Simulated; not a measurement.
**HgPd: a hydrostatic pressure series**

One table from this session's results is given with a row withheld; the runs are named, their logs left out.

Method: DFT PBE, scalar-relativistic, plane waves, PAW.

2 further runs of the same task are left out: 2 set aside as unsound or not needed.

## The starting structure

It takes space group P4/mmm (No. 123, tetragonal). Conventional cell: a = 3.070 Å, b = 3.070 Å, c = 3.817 Å, α = 90.00°, β = 90.00°, γ = 90.00°. Hg (site symmetry 4/mmm) is surrounded by 8 Pd at 2.89 Å and 4 Hg at 3.07 Å. Pd (site symmetry 4/mmm) is surrounded by 8 Hg at 2.89 Å and 4 Pd at 3.07 Å.

Coordinates:

```cif
data_structure
_symmetry_space_group_name_H-M 'P 1'
_symmetry_Int_Tables_number 1
_cell_length_a 3.0704
_cell_length_b 3.0704
_cell_length_c 3.8169
_cell_angle_alpha 90.000
_cell_angle_beta 90.000
_cell_angle_gamma 90.000
_cell_volume 35.98
loop_
_atom_site_label
_atom_site_type_symbol
_atom_site_fract_x
_atom_site_fract_y
_atom_site_fract_z
_atom_site_occupancy
Hg1 Hg 0.00000 0.00000 0.00000 1
Pd1 Pd 0.50000 0.50000 0.50000 1
```

It is the result of an earlier relaxation at this level (volume 17.99 Å³/atom; gap on the mesh: none (metal)).

The first run:

input.yaml reads:

```yaml
crystal:
  lattice:
    - [3.0995529722, 0.0, 0.0]
    - [0.0, 3.0995529722, 0.0]
    - [0.0, 0.0, 3.8531154393]
  atoms:
    - { symbol: Hg, position: [0.0, 0.0, 0.0] }
    - { symbol: Pd, position: [0.5, 0.5, 0.5] }
basis:
  ecutwfc: 420
kpoints:
  mp_grid: { grid: [14, 14, 12] }
hamiltonian:
  xc: pbe
scf:
  occupations: { method: gaussian, width: 0.1 }
output:
  forces: true
  stress: true
  eigenvalues: true
relax:
  adjacent_minimum: "off"
  f_tol: 0.008
  max_steps: 50
  cell: { stress_tol: 0.08, p_target: -3.0 }
```

Steps of the session up to this table: -3 GPa; Target pressure 3 GPa; Relaxing at 8 GPa; 15 GPa; Relaxing at 30 GPa; Target pressure 60 GPa.

One table of the session follows, with a row left open; its other results are not shown here.

Lengths are those of the vectors of the cell that was run:

| P (GPa) | V (Å³/atom) | a (Å) | b (Å) | c (Å) | ΔH (eV/atom) |
| --- | --- | --- | --- | --- | --- |
| -3 | 18.51 | 3.100 | 3.100 | 3.853 | -0.341 |
| 0 | 17.99 | 3.070 | 3.070 | 3.817 | 0.000 |
| 3 | 17.56 | 3.045 | 3.045 | 3.788 | 0.333 |
| 8 | ? | ? | ? | ? | ? |
| 15 | 16.32 | 2.971 | 2.971 | 3.696 | 1.598 |
| 30 | 15.30 | 2.908 | 2.908 | 3.618 | 3.075 |
| 60 | 13.99 | 2.820 | 2.820 | 3.517 | 5.806 |

Q: Estimate the row for P (GPa) = 8 from the others.

Worked estimate for «V (Å³/atom)». A straight line through the neighbours (3, 17.56) and (15, 16.32) gives 17.56 + (16.32 − 17.56) × (8 − 3) / (15 − 3) = 17.04; a parabola fitted to 4 rows on both sides gives 17.00.

As computed: V (Å³/atom): 16.97; a (Å): 3.011; b (Å): 3.011; c (Å): 3.745; ΔH (eV/atom): 0.871. In «V (Å³/atom)» the line misses by +0.07 and the parabola by +0.03.

ΔH is E + PV over the energy at zero pressure; a, b and c are the vectors of the computed cell. 

Limits of these values: Other structures may take over in this range; these runs cannot find them.

Timing: 7 timed runs behind this (inputs of 2 atoms) took 20 to 47 s of wall time each (median 32 s), on one thread (processor not recorded). Among them: PBE cell relaxation, 47 s. The program was a development build.
